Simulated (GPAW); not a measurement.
The system is InGaAs2.

```xyz
4
Lattice="4.2250 0.0000 0.0000 0.0000 4.2250 0.0000 0.0000 0.0000 5.9621" Properties=species:S:1:pos:R:3 pbc="T T T"
In    0.0000    0.0000    2.9811
As    0.0000    2.1125    1.3804
As    2.1125    0.0000    4.5818
Ga    2.1125    2.1125    0.0000
```

The cell comes from a database or a generator and needn't be the stable form of this composition.

```yaml
Program: GPAW 26.7.0
Task: relaxation of cell and atoms
Functional: PBEsol
Dispersion: D3
Potentials_or_basis: PAW data sets generated in the run's folder for this functional
Cutoff: 600 eV
Basis: pw
k_mesh: 6 × 6 × 4
Occupations: fermi-dirac, width 0.05 eV
Spin: no spin polarisation
```

At the start: pressure -3.5 GPa; volume 26.61 Å³/atom.

**Question.** Where does the relaxation end?

**Answer.** Over 6 steps the energy falls by 18.6 meV/atom and the volume is 25.00 Å³/atom (-6.0 %); space group P-4m2 (No. 115, to 0.05 Å).

Step by step:
```csv
step,energy change (eV),largest force (eV/Å),pressure (GPa),volume (Å³)
1,0.0000,0.0620,-3.54,106.43
2,-0.0141,0.0496,-3.22,105.76
3,-0.0736,0.0763,0.29,99.58
4,-0.0742,0.0537,-0.04,100.08
5,-0.0743,0.0430,-0.04,100.08
6,-0.0745,0.0039,0.00,100.01
```

Final structure:
```cif
data_structure
_symmetry_space_group_name_H-M 'P 1'
_symmetry_Int_Tables_number 1
_cell_length_a 4.1354
_cell_length_b 4.1354
_cell_length_c 5.8478
_cell_angle_alpha 90.000
_cell_angle_beta 90.000
_cell_angle_gamma 90.000
_cell_volume 100.01
loop_
_atom_site_label
_atom_site_type_symbol
_atom_site_fract_x
_atom_site_fract_y
_atom_site_fract_z
_atom_site_occupancy
In1 In 0.00000 0.00000 0.50000 1
As1 As 0.00000 0.50000 0.23186 1
As2 As 0.50000 0.00000 0.76814 1
Ga1 Ga 0.50000 0.50000 0.00000 1
```

Caveat: the real-space grid changes only in steps as the cell moves; pairwise dispersion overbinds metals, which lowers pressure and volume.

Cost: the PBEsol+D3 cell relaxation behind this (4 atoms in its input) took 3.4 min of wall time on one thread of AMD EPYC 7R43 (Zen 3). The host was shared with other jobs, which can slow a run.
